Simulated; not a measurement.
# CrTe2 (P-3m1): equation of state

The task here is to estimate one member of a computed series from the others.

Method: DFT PBE+U (U_eff = 3.7 eV on Cr 3d), scalar-relativistic, plane waves, PAW.

These runs use a low cutoff (300 eV) and a coarse mesh on purpose, to show what cheap settings give: their numbers aren't properties of the material.

The runs add the D3(BJ) dispersion term to the functional named.

## The system as given

The structure is trigonal, space group P-3m1 (No. 164). Conventional cell: a = 3.919 Å, b = 3.919 Å, c = 5.832 Å, α = 90.00°, β = 90.00°, γ = 120.00°. Cr (site symmetry -3m) is surrounded by 6 Te at 2.73 Å. Te (site symmetry 3m) is surrounded by 3 Cr at 2.73 Å.

Structure file:

```cif
data_structure
_symmetry_space_group_name_H-M 'P 1'
_symmetry_Int_Tables_number 1
_cell_length_a 3.9187
_cell_length_b 3.9187
_cell_length_c 5.8324
_cell_angle_alpha 90.000
_cell_angle_beta 90.000
_cell_angle_gamma 120.000
_cell_volume 77.56
loop_
_atom_site_label
_atom_site_type_symbol
_atom_site_fract_x
_atom_site_fract_y
_atom_site_fract_z
_atom_site_occupancy
Cr1 Cr 0.00000 0.00000 0.50000 1
Te1 Te 0.33333 0.66667 0.23740 1
Te2 Te 0.66667 0.33333 0.76260 1
```

This cell comes from an earlier session at PBE+U (U_eff = 3.7 eV on Cr 3d): 25.855 Å³/atom at 0.00 GPa, on a 6×6×4 mesh.

Volume factors to run: 0.980, 1.020, 0.960, 1.040.

Set-up of the first run:

Contents of input.yaml:

```yaml
crystal:
  lattice:
    - [3.8923862864, 0.0, 0.0]
    - [-1.9461931432, 3.3709054054, 0.0]
    - [0.0, 0.0, 5.7932885726]
  atoms:
    - { symbol: Cr, position: [0.0, 0.0, 0.5], spin: 3.78 }
    - { symbol: Te, position: [0.3333333333, 0.6666666667, 0.2373989405] }
    - { symbol: Te, position: [0.6666666667, 0.3333333333, 0.7626010595] }
basis:
  ecutwfc: 300
  ecutrho_ratio: 4
kpoints:
  mp_grid: { grid: [6, 6, 4] }
hamiltonian:
  xc: pbe
  hubbard:
    sites:
      - { species: Cr, l: d, u_eff: 3.7, starting_ns: start.occupation_matrices }
    ns_hold: { iters: 6 }
  dispersion: d3bj
scf:
  occupations: { method: gaussian, width: 0.05 }
  lower_state_search: "off"
output:
  forces: true
  stress: true
  eigenvalues: true
  populations: true
magnetization:
  spin_polarized: true
relax:
  f_tol: 0.01
  max_steps: 40
  cell: { stress_tol: 0.1, fix: [volume] }
```

The open shells start from the occupation matrices of the run at the neighbouring geometry (file start.occupation_matrices).

Command:

```bash
> dft run input.yaml --threads 1 --pin off --max-ram 2560MiB --backend cpu --events-out ev --progress --plain --runs-dir out
```

Steps of the session up to this table: Volume × 0.980; Volume × 1.020; Scaling the volume by 0.960; Scaling the volume by 1.040.

One of the session's tables, all rows but one given; the rest of the session is left out.

It belongs to the step «The fit». 

```
volume (Å³/atom)  energy (meV/atom)  pressure (GPa)  moment of atom 1 (μB)
          24.821               5.85            1.89                   3.39
          25.338                  ?               ?                      ?
          25.855               0.00            0.00                   3.44
          26.372               1.11           -0.79                   3.46
          26.889               5.21           -1.44                   3.48
```

Q: Estimate the row for volume (Å³/atom) = 25.338 from the others.

Worked estimate for «energy (meV/atom)». A straight line through the neighbours (24.821, 5.85) and (25.855, 0.00) gives 5.85 + (0.00 − 5.85) × (25.338 − 24.821) / (25.855 − 24.821) = 2.92; a parabola fitted to 3 rows on both sides gives 1.58.

As computed: energy (meV/atom): 1.45; pressure (GPa): 0.88; moment of atom 1 (μB): 3.41. In «energy (meV/atom)» the line misses by +1.47 and the parabola by +0.13.

Limits of these values: Warnings in the runs' records: cutoff below recommended, filled band counts differ across k points, stability check not made.

Cost: 5 of the runs behind this (inputs of 3 atoms) took 32 to 53 s of wall time each (median 37 s), on one thread of AMD EPYC 7R43 (Zen 3). The hosts were shared, so the times are rough. The program was a development build.
